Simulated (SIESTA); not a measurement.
The system is Sc3InC.

```
CELL_PARAMETERS angstrom
4.55062 0.00000 0.00000
0.00000 4.55062 0.00000
0.00000 0.00000 4.55062
ATOMIC_POSITIONS crystal
In 0.00000 0.00000 0.00000
Sc 0.50000 0.50000 0.00000
Sc 0.00000 0.50000 0.50000
Sc 0.50000 0.00000 0.50000
C 0.50000 0.50000 0.50000
```

The cell comes from a database or a generator and needn't be the stable form of this composition.

* Program: SIESTA 5.4.2
* Task: single point
* Functional: PBE
* Potentials or basis: PseudoDojo 0.4 standard (PBE files)
* Basis: DZP (energy shift 0.003 Ry; two zetas on semicore shells)
* Grid cutoff: 800 Ry
* Energy shift: 0.003 Ry
* k mesh: 6 × 6 × 6
* Occupations: fermi-dirac, width 0.05 eV
* Spin: no spin polarisation

On this cell: pressure 0.4 GPa; largest force zero by symmetry; band gap on the k mesh none (metal or under the smearing width).

The same run follows on a disturbed copy (atoms moved at random, drawn with an rms of 0.05 Å):

```
CELL_PARAMETERS angstrom
4.55062 0.00000 0.00000
0.00000 4.55062 0.00000
0.00000 0.00000 4.55062
ATOMIC_POSITIONS crystal
In 0.00268 0.99776 0.00571
Sc 0.49487 0.49478 0.98797
Sc 0.00301 0.51426 0.49643
Sc 0.50305 0.99356 0.49086
C 0.48556 0.49437 0.50204
```

Task: What changes?

Result: The energy (extrapolated to zero smearing) moves by +13.6 meV/atom; pressure 0.7 GPa; largest force 0.695 eV/Å; band gap on the k mesh none (metal or under the smearing width).

Forces on the atoms (eV/Å):
```
In  -0.127  0.080 -0.234
Sc   0.112  0.000  0.453
Sc  -0.443 -0.535 -0.012
Sc  -0.115  0.328  0.139
C    0.573  0.128 -0.350
```

Stress tensor (GPa, compression positive):
```
 0.91 -0.02  0.07
-0.02  0.41 -0.11
 0.07 -0.11  0.77
```

Caveats: the basis of atomic orbitals isn't converged, which shifts pressures, moduli and gaps.

Run times: of two timed runs behind this (PBE single point; inputs of 5 atoms), the shorter needed 4.9 min of wall time and the longer 5 min, on one thread of Arm Neoverse V1. Launch command: `siesta < Sc3InC.fdf > Sc3InC.out 2>&1`. The hosts were shared with other jobs, which can slow a run.
